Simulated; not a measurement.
Crystal: EuCd2Sb2.

```
CELL_PARAMETERS angstrom
4.74392 0.00000 0.00000
-2.37196 4.10836 0.00000
0.00000 0.00000 7.70452
ATOMIC_POSITIONS crystal
Eu 0.00000 0.00000 0.00000
Sb 0.33333 0.66667 0.24559
Sb 0.66667 0.33333 0.75441
Cd 0.33333 0.66667 0.63470
Cd 0.66667 0.33333 0.36530
```

The cell is a database's computed one.

Base run:

```yaml
Program: an electronic-structure code
Functional: PBEsol
Potentials_or_basis: built-in PAW
Cutoff: "420 eV (not typed: the program's choice for these potentials)"
k_mesh: 6 × 6 × 3
Occupations: fermi-dirac, width 0.05 eV
Spin: collinear spin, ferromagnetic start
Starting_moments: "[10.5, 0.0, 0.0, 0.0, 0.0] μB"
Fixed_moment: 10.5 μB
```

Its results: pressure 1.4 GPa; site moments Eu +7.21; Sb +0.42; Cd +0.21 μB; largest force 0.186 eV/Å.

Problem. The run is repeated on the same cell with these changes: fixed moment from 10.5 μB to 7 μB; moments at the start from [10.5, 0.0, 0.0, 0.0, 0.0] to [7.0, 0.0, 0.0, 0.0, 0.0]. What comes out?

Solution. Pressure -2.1 GPa; site moments Eu +6.86; Sb -0.02; Cd +0.00 μB; largest force 0.020 eV/Å.

Caveats: the total moment is fixed, so each spin has its own Fermi level; a cell with one magnetic atom can't hold antiferromagnetic order, which such compounds often take; the PAW data sets come from PBE, with cores solved anew for the run's functional, which leaves a small shift of forces and pressure; the thresholds are loose for stress.

Of two timed runs behind this (PBEsol single point; inputs of 5 atoms), the shorter needed 16 s of wall time and the longer 23 s, on one thread of Intel Xeon at 2.3 GHz. Launch command: `dft run input.yaml --threads 1 --pin off --max-ram 3584MiB --backend cpu --events-out ev --progress --plain --runs-dir out`. The hosts were shared, so the times are rough. The program was a development build.
